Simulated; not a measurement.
**KCSN: input, output and frames of a trajectory**

These are results of an electronic-structure code, DFT PBEsol, scalar-relativistic, plane waves, PAW, not measurements. The runs took a 420 eV cutoff, a shifted (0.5, 0.5, 0.0 steps) 2×2×1 mesh and Fermi–Dirac smearing (0.1 eV). The mesh is coarse. No spin polarisation.

16 atoms, starting at 1.04 times the perfect crystal's volume (space group Ima2, the cell as given, not relaxed at this level); constant energy, velocities drawn at 1200 K, fixed cell; 129 steps of 1 fs. The run is short and not equilibrated.

The calculation finished and met its thresholds.

Command:
```bash
dft run input.yaml --threads 4 --pin off --max-ram 5120MiB --backend cpu --events-out ev --progress --plain --runs-dir out
```

Input:
```yaml
crystal:
  lattice:
    - [0.0, 0.0, -6.8396101612]
    - [0.0, -6.8479018577, 0.0]
    - [-8.0145690955, 0.0, 0.0]
  atoms:
    - { symbol: K, position: [0.249745, 0.5, 0.5] }
    - { symbol: K, position: [0.749745, 0.0, 0.0] }
    - { symbol: K, position: [0.249745, 0.5, 0.0] }
    - { symbol: K, position: [0.749745, 0.0, 0.5] }
    - { symbol: C, position: [0.2267005, 0.9771695, 0.25] }
    - { symbol: C, position: [0.7267005, 0.4771695, 0.75] }
    - { symbol: C, position: [0.2267005, 0.0228305, 0.75] }
    - { symbol: C, position: [0.7267005, 0.5228305, 0.25] }
    - { symbol: S, position: [0.398353, 0.149577, 0.25] }
    - { symbol: S, position: [0.898353, 0.649577, 0.75] }
    - { symbol: S, position: [0.898353, 0.350423, 0.25] }
    - { symbol: S, position: [0.398353, 0.850423, 0.75] }
    - { symbol: "N", position: [0.6010005, 0.3544115, 0.75] }
    - { symbol: "N", position: [0.1010005, 0.8544115, 0.25] }
    - { symbol: "N", position: [0.1010005, 0.1455885, 0.75] }
    - { symbol: "N", position: [0.6010005, 0.6455885, 0.25] }
basis:
  ecutwfc: 420
kpoints:
  mp_grid: { grid: [2, 2, 1], shift: [0.5, 0.5, 0.0] }
hamiltonian:
  xc: pbesol
scf:
  occupations: { method: fermi_dirac, width: 0.1034 }
  lower_state_search: "off"
  convergence: { dr2_threshold: 1.0e-07 }
output:
  forces: true
  stress: true
md:
  timestep: 1.0
  n_steps: 129
  ensemble: nve
  temperature: 1200.0
  initial_velocities: maxwell_boltzmann
  seed: 38258
```

Output (its end):
```
...
  atom   9  S     -0.80236885     1.88328087     1.04390324
  atom  10  S     -0.00310292    -0.32170656     0.12267049
  atom  11  S      0.19672779    -1.67498686     1.98727630
  atom  12  S     -0.06015028     0.21077992     0.57553539
  atom  13  N      0.69865872    -2.69238158    -4.40058083
  atom  14  N     -0.59434021     0.83721695    -0.37286020
  atom  15  N      0.43530369     2.00757223    -1.03143503
  atom  16  N      1.15564606     1.11987543    -1.40883738
  max |Σ_I F_I| component: 2.34e-5 eV/Å
--- Stress (GPa, compression-positive) ---
        0.317290      -0.654783       0.327149
       -0.654783      -3.299387       0.424898
        0.327149       0.424897      -4.865806
  P = ⅓ Tr σ = -2.6160 GPa (-26.160 kbar)
--- Band table (eV) ---
  k-point 0: bands = ["-27.5960", "-27.0882", "-26.6077", "-26.4899", "-15.2838", "-15.1939", "-14.9649", "-14.7079", "-11.7413", "-11.4264", "-11.3754", "-11.1822", "-11.1222", "-10.8638", "-10.7722", "-10.6699", "-10.6370", "-10.5524", "-10.2151", "-10.1790", "-10.1292", "-10.0759", "-10.0474", "-10.0213", "-4.3614", "-4.2618", "-4.0750", "-3.9654", "-2.4548", "-2.3874", "-2.2803", "-2.1330", "-1.9653", "-1.8713", "-1.7872", "-1.6909", "-1.6245", "-1.4365", "-1.3743", "-1.3007", "0.6450", "0.7333", "0.9060", "1.0354", "1.1995", "1.4141", "1.4423", "1.5500", "5.2166", "5.5139", "5.7990", "5.9559", "6.0771", "6.2241", "6.3929", "6.5162", "6.8004", "7.0911", "7.3127", "7.5408", "8.0346", "8.0612", "8.3242", "8.4728"]
  k-point 1: bands = ["-27.5960", "-27.0882", "-26.6077", "-26.4899", "-15.2831", "-15.1948", "-14.9644", "-14.7085", "-11.7393", "-11.4333", "-11.3687", "-11.1815", "-11.1231", "-10.8651", "-10.7692", "-10.6689", "-10.6347", "-10.5591", "-10.2115", "-10.1742", "-10.1457", "-10.0766", "-10.0454", "-10.0145", "-4.3552", "-4.3031", "-4.0960", "-3.9147", "-2.4156", "-2.2826", "-2.2517", "-2.1338", "-2.0776", "-1.8633", "-1.7701", "-1.7173", "-1.6315", "-1.5273", "-1.3787", "-1.2769", "0.6286", "0.7927", "0.9364", "0.9937", "1.1775", "1.3255", "1.4631", "1.6147", "5.2548", "5.6363", "5.7911", "5.9678", "6.0079", "6.2847", "6.3809", "6.6180", "6.7354", "7.1603", "7.2710", "7.5668", "7.7637", "7.9492", "8.3183", "8.5074"]
--- MD trajectory: 129 steps, t = 0.0 → 129.0 fs ---
  final state: T = 423.8 K   F+E_penalty+E_count = -12108.66993777 eV   E_kin = 0.821763 eV
  conserved energy: peak-to-peak 1.549e-2 eV (9.681e-4 eV/atom) over 129.0 fs
```

Frames along the run (Å, eV/Å; dE is the potential energy from the first frame):

```xyz
16
Lattice="0.000 0.000 -6.840 0.000 -6.848 0.000 -8.015 0.000 0.000" Properties=species:S:1:pos:R:3:forces:R:3 pbc="T T T" time_fs=0.00 dE_eV=0.0000 T_K=1200
K    -4.007   -3.424   -1.708    0.000    0.000   -0.048
K     0.000    0.000   -5.128    0.000    0.000   -0.048
K     0.000   -3.424   -1.708    0.000    0.000   -0.048
K    -4.007    0.000   -5.128    0.000    0.000   -0.048
C    -2.004   -6.692   -1.551    0.000    0.676    0.792
C    -6.011   -3.268   -4.970    0.000    0.677    0.792
C    -6.011   -0.156   -1.551    0.000   -0.676    0.792
C    -2.004   -3.580   -4.970    0.000   -0.677    0.792
S    -2.004   -1.024   -2.725    0.000    0.480    0.462
S    -6.011   -4.448   -6.144    0.000    0.480    0.462
S    -2.004   -2.400   -6.144    0.000   -0.480    0.462
S    -6.011   -5.824   -2.725    0.000   -0.480    0.462
N    -6.011   -2.427   -4.111    0.000   -1.216   -1.206
N    -2.004   -5.851   -0.691    0.000   -1.216   -1.206
N    -6.011   -0.997   -0.691    0.000    1.216   -1.206
N    -2.004   -4.421   -4.111    0.000    1.216   -1.206
16
Lattice="0.000 0.000 -6.840 0.000 -6.848 0.000 -8.015 0.000 0.000" Properties=species:S:1:pos:R:3:forces:R:3 pbc="T T T" time_fs=11.00 dE_eV=0.8708 T_K=756
K    -4.013   -3.397   -1.739    0.043    0.008   -0.121
K     0.032    0.008   -5.124    0.017   -0.001    0.016
K    -0.048   -3.442   -1.694   -0.003    0.022   -0.181
K    -4.021   -0.096   -5.204   -0.064    0.061    0.061
C    -1.832   -6.753   -1.418   -0.670   -1.464   -3.121
C    -6.024   -3.257   -4.975   -0.177    3.936    5.601
C    -6.086   -0.276   -1.608   -0.254    0.906    0.842
C    -2.086   -3.590   -5.022    0.853   -1.867    2.463
S    -1.949   -0.921   -2.741    0.403   -0.557    0.737
S    -5.996   -4.355   -6.113    0.062   -1.317   -1.607
S    -1.924   -2.464   -6.102   -0.294    2.294   -2.361
S    -6.069   -5.815   -2.685    0.150   -1.338    0.543
N    -6.055   -2.489   -3.986    0.196   -2.766   -3.955
N    -1.989   -5.777   -0.814    0.179    1.849    2.403
N    -6.152   -1.017   -0.668    0.215    0.561   -1.322
N    -1.943   -4.362   -4.131   -0.657   -0.327    0.002
16
Lattice="0.000 0.000 -6.840 0.000 -6.848 0.000 -8.015 0.000 0.000" Properties=species:S:1:pos:R:3:forces:R:3 pbc="T T T" time_fs=22.00 dE_eV=0.9631 T_K=706
K    -4.018   -3.369   -1.772    0.031   -0.044   -0.009
K     0.064    0.017   -5.120    0.007    0.061   -0.081
K    -0.096   -3.459   -1.683    0.072   -0.013   -0.118
K    -4.037   -0.190   -5.278   -0.065    0.156    0.030
C    -1.742   -6.754   -1.424   -1.408    3.267   -0.094
C    -6.043   -3.199   -4.846    0.241   -3.891   -4.631
C    -6.183   -0.290   -1.619   -0.049    1.889   -0.612
C    -2.095   -3.650   -4.978    1.103    1.671   -1.206
S    -1.882   -0.844   -2.741    0.331   -1.716   -0.395
S    -5.979   -4.283   -6.110    0.024    0.240    0.219
S    -1.856   -2.470   -6.119   -0.780    0.047   -0.065
S    -6.122   -5.849   -2.629    0.248   -0.061   -0.677
N    -6.091   -2.558   -3.910   -0.126    3.320    4.321
N    -1.939   -5.709   -0.852    0.881   -1.804    0.537
N    -6.279   -1.019   -0.716    0.009   -1.669    1.396
N    -1.925   -4.383   -4.088   -0.518   -1.454    1.384
16
Lattice="0.000 0.000 -6.840 0.000 -6.848 0.000 -8.015 0.000 0.000" Properties=species:S:1:pos:R:3:forces:R:3 pbc="T T T" time_fs=32.00 dE_eV=0.5267 T_K=929
K    -4.021   -3.345   -1.803   -0.003   -0.039   -0.037
K     0.094    0.025   -5.118   -0.046    0.026   -0.169
K    -0.138   -3.475   -1.677    0.184    0.021   -0.157
K    -4.054   -0.271   -5.345   -0.039    0.143    0.063
C    -1.757   -6.615   -1.520   -0.572    1.177   -0.069
C    -6.056   -3.237   -4.786   -0.051    0.973    1.793
C    -6.285   -0.235   -1.581   -0.192   -1.542    1.937
C    -2.007   -3.661   -4.931    0.882    0.218    0.320
S    -1.810   -0.820   -2.745    0.005   -1.213   -0.436
S    -5.962   -4.222   -6.115   -0.017    0.156    0.568
S    -1.817   -2.466   -6.145   -0.684   -1.096    1.327
S    -6.162   -5.878   -2.601    0.352    1.575   -1.611
N    -6.120   -2.553   -3.779    0.247   -1.501   -2.472
N    -1.850   -5.681   -0.796    0.257   -0.336    0.594
N    -6.385   -1.073   -0.741    0.140    0.176   -0.120
N    -1.954   -4.446   -4.022   -0.462    1.261   -1.531
16
Lattice="0.000 0.000 -6.840 0.000 -6.848 0.000 -8.015 0.000 0.000" Properties=species:S:1:pos:R:3:forces:R:3 pbc="T T T" time_fs=43.00 dE_eV=0.7856 T_K=798
K    -4.025   -3.320   -1.838   -0.041   -0.050   -0.089
K     0.125    0.036   -5.121   -0.142    0.001   -0.181
K    -0.178   -3.492   -1.675    0.306    0.070   -0.186
K    -4.072   -0.357   -5.417    0.012    0.141    0.164
C    -1.814   -6.384   -1.631    0.431   -2.644   -1.338
C    -6.065   -3.293   -4.714   -0.167    2.857    3.530
C    -6.401   -0.215   -1.458    0.255   -0.740   -0.231
C    -1.837   -3.622   -4.888   -0.956   -0.810    0.628
S    -1.733   -0.827   -2.759   -0.610    1.361    0.977
S    -5.945   -4.151   -6.101    0.000   -0.397    0.292
S    -1.795   -2.494   -6.132    0.014   -0.446    0.955
S    -6.196   -5.873   -2.611    0.025   -0.398    0.795
N    -6.141   -2.574   -3.694    0.372   -2.848   -3.957
N    -1.740   -5.669   -0.703   -0.285    0.735    0.449
N    -6.497   -1.164   -0.731    0.143    1.448   -0.353
N    -2.021   -4.451   -4.029    0.643    1.721   -1.455
16
Lattice="0.000 0.000 -6.840 0.000 -6.848 0.000 -8.015 0.000 0.000" Properties=species:S:1:pos:R:3:forces:R:3 pbc="T T T" time_fs=54.00 dE_eV=1.6223 T_K=370
K    -4.030   -3.297   -1.875   -0.039   -0.115   -0.024
K     0.151    0.047   -5.130   -0.219    0.043   -0.214
K    -0.210   -3.507   -1.677    0.371    0.101   -0.102
K    -4.091   -0.438   -5.484    0.055    0.194    0.156
C    -1.828   -6.272   -1.725    1.387   -1.429    2.593
C    -6.068   -3.293   -4.614    0.693   -4.210   -7.231
C    -6.490   -0.224   -1.388    0.686    1.560   -2.468
C    -1.738   -3.587   -4.862   -0.706    1.264   -1.718
S    -1.676   -0.798   -2.748   -0.944    1.558    0.444
S    -5.928   -4.088   -6.066    0.015   -0.484    0.502
S    -1.774   -2.536   -6.087    0.441    1.302   -0.831
S    -6.228   -5.879   -2.595   -0.117   -1.001    1.564
N    -6.149   -2.661   -3.693   -0.494    4.235    6.544
N    -1.658   -5.683   -0.671   -1.027   -0.750   -2.939
N    -6.601   -1.179   -0.715   -0.051   -0.192    1.030
N    -2.050   -4.383   -4.084   -0.049   -2.078    2.695
16
Lattice="0.000 0.000 -6.840 0.000 -6.848 0.000 -8.015 0.000 0.000" Properties=species:S:1:pos:R:3:forces:R:3 pbc="T T T" time_fs=64.00 dE_eV=1.1625 T_K=602
K    -4.036   -3.279   -1.910    0.022   -0.142   -0.056
K     0.170    0.058   -5.143   -0.260    0.020   -0.215
K    -0.229   -3.518   -1.683    0.351    0.158   -0.169
K    -4.106   -0.507   -5.541    0.018    0.169    0.144
C    -1.750   -6.343   -1.715    0.383   -0.803    0.745
C    -6.056   -3.325   -4.639   -0.339    2.733    3.953
C    -6.529   -0.210   -1.442   -0.082   -2.099    1.302
C    -1.744   -3.566   -4.860   -1.370   -1.202    0.895
S    -1.652   -0.727   -2.726   -0.624   -1.358   -1.712
S    -5.910   -4.056   -6.040    0.198   -1.267   -1.327
S    -1.742   -2.534   -6.074    0.389    1.665   -1.324
S    -6.260   -5.908   -2.540    0.336    0.800   -0.458
N    -6.159   -2.684   -3.592    0.360   -1.788   -2.847
N    -1.638   -5.694   -0.747   -0.382    1.530    1.107
N    -6.689   -1.132   -0.683    0.366    1.579   -0.629
N    -2.046   -4.369   -4.042    0.637    0.004    0.592
16
Lattice="0.000 0.000 -6.840 0.000 -6.848 0.000 -8.015 0.000 0.000" Properties=species:S:1:pos:R:3:forces:R:3 pbc="T T T" time_fs=75.00 dE_eV=0.9959 T_K=689
K    -4.041   -3.263   -1.950    0.176   -0.203    0.060
K     0.184    0.071   -5.163   -0.254    0.103   -0.108
K    -0.240   -3.526   -1.694    0.325    0.207   -0.172
K    -4.123   -0.577   -5.599   -0.038    0.195    0.119
C    -1.627   -6.450   -1.586   -0.250   -1.617   -1.713
C    -6.043   -3.281   -4.601   -0.339    1.468    3.206
C    -6.558   -0.268   -1.484   -0.076   -0.352    0.985
C    -1.855   -3.595   -4.837   -0.452   -0.726    0.941
S    -1.649   -0.697   -2.762   -0.352   -1.313   -0.829
S    -5.886   -4.053   -6.036    0.047   -0.140    0.244
S    -1.696   -2.484   -6.092   -0.271   -0.581    1.060
S    -6.283   -5.919   -2.491    0.642    1.338   -1.501
N    -6.164   -2.731   -3.499    0.456   -1.619   -3.791
N    -1.647   -5.622   -0.783   -0.107    2.188    2.720
N    -6.774   -1.044   -0.623    0.144   -0.759    0.654
N    -2.004   -4.378   -3.926    0.348    1.811   -1.874
16
Lattice="0.000 0.000 -6.840 0.000 -6.848 0.000 -8.015 0.000 0.000" Properties=species:S:1:pos:R:3:forces:R:3 pbc="T T T" time_fs=86.00 dE_eV=1.7562 T_K=301
K    -4.041   -3.254   -1.987    0.292   -0.240    0.211
K     0.189    0.088   -5.187   -0.287    0.262    0.114
K    -0.241   -3.528   -1.709    0.316    0.261   -0.103
K    -4.140   -0.642   -5.655   -0.056    0.233    0.080
C    -1.536   -6.520   -1.441   -1.386    2.155   -0.774
C    -6.035   -3.240   -4.528    0.846   -3.946   -7.769
C    -6.591   -0.335   -1.445    0.468    2.474   -1.025
C    -1.987   -3.612   -4.816    1.161    2.322   -2.174
S    -1.656   -0.721   -2.830    0.048    0.720    2.307
S    -5.860   -4.052   -6.016   -0.041    0.577    1.250
S    -1.661   -2.453   -6.074   -0.986   -1.267    1.598
S    -6.287   -5.893   -2.485    0.173   -1.191    0.307
N    -6.154   -2.796   -3.502   -0.703    3.062    6.086
N    -1.662   -5.521   -0.740    0.532   -3.705   -1.355
N    -6.843   -1.012   -0.522    0.172   -1.145    0.582
N    -1.952   -4.314   -3.880   -0.547   -0.573    0.665
16
Lattice="0.000 0.000 -6.840 0.000 -6.848 0.000 -8.015 0.000 0.000" Properties=species:S:1:pos:R:3:forces:R:3 pbc="T T T" time_fs=97.00 dE_eV=1.3386 T_K=512
K    -4.032   -3.251   -2.019    0.336   -0.235    0.143
K     0.186    0.111   -5.207   -0.408    0.304    0.316
K    -0.234   -3.522   -1.728    0.204    0.229   -0.081
K    -4.160   -0.700   -5.707   -0.089    0.222    0.111
C    -1.553   -6.528   -1.454   -1.040    0.452   -1.604
C    -6.014   -3.301   -4.589   -0.553    1.732    4.568
C    -6.610   -0.277   -1.386   -0.207   -0.039    1.402
C    -2.018   -3.527   -4.851    1.062   -0.520    1.392
S    -1.663   -0.723   -2.825    0.011    0.607    1.968
S    -5.834   -4.045   -5.978    0.271   -0.881   -1.586
S    -1.657   -2.459   -6.010   -0.480    0.773   -0.985
S    -6.282   -5.898   -2.477    0.081   -1.079    0.573
N    -6.149   -2.811   -3.467    0.350   -1.022   -3.403
N    -1.652   -5.588   -0.718    0.306   -1.692   -0.225
N    -6.875   -1.008   -0.455    1.034    1.114   -2.235
N    -1.945   -4.216   -3.884   -0.879    0.033   -0.353
16
Lattice="0.000 0.000 -6.840 0.000 -6.848 0.000 -8.015 0.000 0.000" Properties=species:S:1:pos:R:3:forces:R:3 pbc="T T T" time_fs=108.00 dE_eV=1.0816 T_K=645
K    -4.013   -3.256   -2.046    0.284   -0.245    0.141
K     0.171    0.144   -5.218   -0.453    0.252    0.259
K    -0.220   -3.510   -1.749    0.135    0.101    0.042
K    -4.182   -0.751   -5.756   -0.136    0.253    0.114
C    -1.656   -6.497   -1.590   -0.179   -1.447   -1.465
C    -6.004   -3.355   -4.562   -0.540    2.262    4.294
C    -6.622   -0.147   -1.290    0.150   -0.658    0.023
C    -1.953   -3.444   -4.820    0.001   -1.960    2.727
S    -1.671   -0.715   -2.764   -0.392   -1.650   -1.678
S    -5.800   -4.057   -5.972    0.238   -0.931   -1.401
S    -1.670   -2.439   -5.978    0.279    2.148   -2.751
S    -6.273   -5.938   -2.449    0.407    0.829   -0.616
N    -6.144   -2.803   -3.468    0.341   -1.415   -3.338
N    -1.623   -5.764   -0.705    0.018    2.709    3.274
N    -6.847   -0.982   -0.482    0.290   -0.199    0.382
N    -2.005   -4.150   -3.867   -0.442   -0.049   -0.007
16
Lattice="0.000 0.000 -6.840 0.000 -6.848 0.000 -8.015 0.000 0.000" Properties=species:S:1:pos:R:3:forces:R:3 pbc="T T T" time_fs=118.00 dE_eV=1.3739 T_K=497
K    -3.990   -3.266   -2.066    0.117   -0.208    0.309
K     0.146    0.181   -5.223   -0.411    0.215    0.195
K    -0.203   -3.496   -1.766    0.182    0.022    0.248
K    -4.205   -0.791   -5.799   -0.180    0.303    0.101
C    -1.768   -6.437   -1.676    1.043    1.190    4.530
C    -6.003   -3.357   -4.471    1.051   -3.556   -7.364
C    -6.619   -0.072   -1.206    0.552    0.200   -1.579
C    -1.880   -3.427   -4.700   -0.080    1.375   -1.903
S    -1.691   -0.756   -2.755   -0.615   -1.130   -1.887
S    -5.765   -4.088   -5.991   -0.188    0.272    1.434
S    -1.678   -2.372   -6.012   -0.017   -1.039    1.126
S    -6.253   -5.955   -2.441    0.353    1.162   -0.590
N    -6.141   -2.798   -3.502   -0.857    3.165    5.455
N    -1.597   -5.872   -0.609   -0.891   -0.321   -2.485
N    -6.801   -0.969   -0.483   -0.176   -1.350    1.906
N    -2.092   -4.139   -3.789    0.116   -0.299    0.506
16
Lattice="0.000 0.000 -6.840 0.000 -6.848 0.000 -8.015 0.000 0.000" Properties=species:S:1:pos:R:3:forces:R:3 pbc="T T T" time_fs=129.00 dE_eV=1.5127 T_K=424
K    -3.960   -3.283   -2.081   -0.134   -0.062    0.352
K     0.106    0.227   -5.221   -0.359    0.130    0.304
K    -0.180   -3.479   -1.779    0.201    0.076    0.232
K    -4.236   -0.827   -5.842   -0.215    0.280    0.209
C    -1.824   -6.407   -1.593    0.961   -2.874   -0.574
C    -5.977   -3.407   -4.545   -0.651    2.966    3.858
C    -6.583   -0.063   -1.179    0.259   -2.227    0.189
C    -1.836   -3.370   -4.633   -1.090    0.341   -1.087
S    -1.734   -0.823   -2.795   -0.802    1.883    1.044
S    -5.729   -4.124   -5.987   -0.003   -0.322    0.123
S    -1.685   -2.326   -6.022    0.197   -1.675    1.987
S    -6.219   -5.934   -2.451   -0.060    0.211    0.576
N    -6.151   -2.756   -3.487    0.699   -2.692   -4.401
N    -1.611   -5.928   -0.532   -0.594    0.837   -0.373
N    -6.745   -0.982   -0.404    0.435    2.008   -1.031
N    -2.158   -4.097   -3.733    1.156    1.120   -1.409
```

Wall time of the runs with 16 atoms in the input: PBEsol single point, 0.94 s; PBEsol dynamics run, 66 s. They ran on 4 threads (processor not recorded). Each time covers all that its run computed. The program was a development build.
